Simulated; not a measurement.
A run of the program is set up as follows.

The input input.yaml:

```yaml
crystal:
  lattice:
    - [2.665, -1.43, 0.0]
    - [2.665, 1.43, 0.0]
    - [-1.9576592612, 0.0, 5.2359975379]
  atoms:
    - { symbol: Ni, position: [0.0, 0.0, 0.0], spin: 1.0 }
    - { symbol: Na, position: [0.5, 0.5, 0.5] }
    - { symbol: O, position: [0.722, 0.722, 0.205] }
    - { symbol: O, position: [0.278, 0.278, 0.795] }
hamiltonian:
  xc: pbesol
  pseudopotentials: { kind: paw }
magnetization:
  spin_polarized: true
kpoints:
  mp_grid: { grid: [11, 11, 5] }
  band_path:
    path:
      - [[0.0, 0.0, 0.0], [-0.5, -0.5, 0.0], [-0.5252543917, -0.5252543917, 0.1512607367], [-0.5, -0.5, 0.5], [-0.6953525793, -0.3046474207, 0.5]]
      - [[-0.3046474207, 0.3046474207, 0.5], [0.0, 0.0, 0.5], [-0.4747456083, -0.4747456083, 0.8487392633]]
      - [[-0.5, -0.5, 0.0], [-0.6679568351, -0.3320431649, 0.0]]
      - [[-0.3320431649, 0.3320431649, 0.0], [0.0, 0.0, 0.0], [-0.5, 0.0, 0.0]]
      - [[-0.5, 0.0, 0.5], [0.0, 0.0, 0.0]]
    npoints: 14
scf:
  occupations: { method: fermi_dirac, width: 0.05 }
  n_extra_bands: 10
output:
  forces: true
  stress: true
  eigenvalues: true
  fatbands: true
```

Potentials or basis: built-in PAW.

Command:

```console
$ dft run input.yaml --threads 2 --pin off --max-ram 5632MiB --backend cpu --events-out ev --progress --plain --runs-dir out
```

Question: Predict the site moments.

Answer: Ni +0.72; Na +0.00; O +0.11 μB.

Question: Predict the absolute moment.

Answer: 1.03 μB per cell.

Question: Estimate the pressure.

Answer: -6.8 GPa.

Question: Predict the net moment.

Answer: 1.00 μB per cell.

Forces in eV/Å, atoms in the order of the input:
```
Ni   0.000  0.000  0.000
Na   0.000  0.000  0.000
O   -0.309  0.000 -1.193
O    0.309  0.000  1.193
```

Caveat: the pressure holds a Pulay correction of +0.7 GPa for the finite cutoff; a cell with one magnetic atom can't hold antiferromagnetic order, which such compounds often take; semilocal functionals often make such compounds metallic where correlation or magnetic order opens a gap, which also shifts bond lengths; the PAW data sets come from PBE, with cores solved anew for the run's functional, which leaves a small shift of forces and pressure; forces of over 1 eV/Å show positions far from the minimum, so gaps and moduli don't describe the material at rest.

Time and hardware: the PBEsol band structure behind this (4 atoms in its input) took 11 s (wall time) on 2 threads of Intel Xeon 6975P-C (Granite Rapids), with a peak memory of 0.59 GiB. The host was shared, and the program was a development build.
